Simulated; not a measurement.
MnSe under changes of volume

One of the cells (24.642 Å³/atom); the others are scaled copies at fixed shape and fractional positions:

```
CELL_PARAMETERS angstrom
0.00000 2.91000 2.91000
2.91000 0.00000 2.91000
2.91000 2.91000 0.00000
ATOMIC_POSITIONS crystal
Se 0.75000 0.75000 0.75000
Mn 0.00000 0.00000 0.00000
```

| Quantity | Value |
| --- | --- |
| Program | unnamed code |
| Functional | LDA |
| Potentials or basis | built-in PAW |
| Cutoff | 420 eV (not typed: the program's choice for these potentials) |
| k mesh | 8 × 8 × 8 |
| Occupations | cold, width 0.025 eV |
| Spin | collinear spin, ferromagnetic start |
| Starting moments | [0.0, 4.0] μB |
| Hubbard terms | Mn d U = 6 eV |

```tsv
volume (Å³/atom)	energy over the lowest point (meV/atom)	pressure (GPa)	gap on the mesh (eV)
23.164	?	?	?
23.656	35.88	5.8	0.89
24.149	20.40	4.3	0.86
24.642	9.56	2.8	0.83
25.135	2.89	1.5	0.80
25.628	0.00	0.4	0.77
26.121	0.52	-0.7	0.74
```

What does the run at 23.164 Å³/atom give?

Energy over the lowest point 56.50 meV/atom; pressure 7.6 GPa; gap on the mesh 0.91 eV.

Worked out: A Birch-Murnaghan fit of order 3 (a polynomial in V^(-2/3)) to the other rows has its minimum at 25.79 Å³/atom with B0 = V·E''(V) = 56 GPa and B' = 4.3. It gives 56.45 meV/atom at 23.164 Å³/atom, against the run's 56.50, and -dE/dV = 7.6 GPa, against 7.6. A straight line through the other rows of the gap, of slope -1.51 eV per unit of ln V (its deformation potential), extrapolates to 0.92 eV, against the run's 0.91.

Energies are extrapolated to zero smearing.

Caveats: the magnetic or orbital state may not be the lowest; a cell with one magnetic atom can't hold antiferromagnetic order, which such compounds often take; the PAW data sets come from PBE, with cores solved anew for the run's functional, which leaves a small shift of forces and pressure.

Spin-orbit coupling on Se is left out.

Timing: 7 timed runs behind this (LDA+U single point; inputs of 2 atoms) needed 9.1 to 12 s of wall time each (median 10 s), on one thread of Arm Neoverse V1. Launch command: `dft run input.yaml --threads 1 --pin off --max-ram 2560MiB --backend cpu --events-out ev --progress --plain --runs-dir out`. The hosts were shared, so the times are rough. The program was a development build.
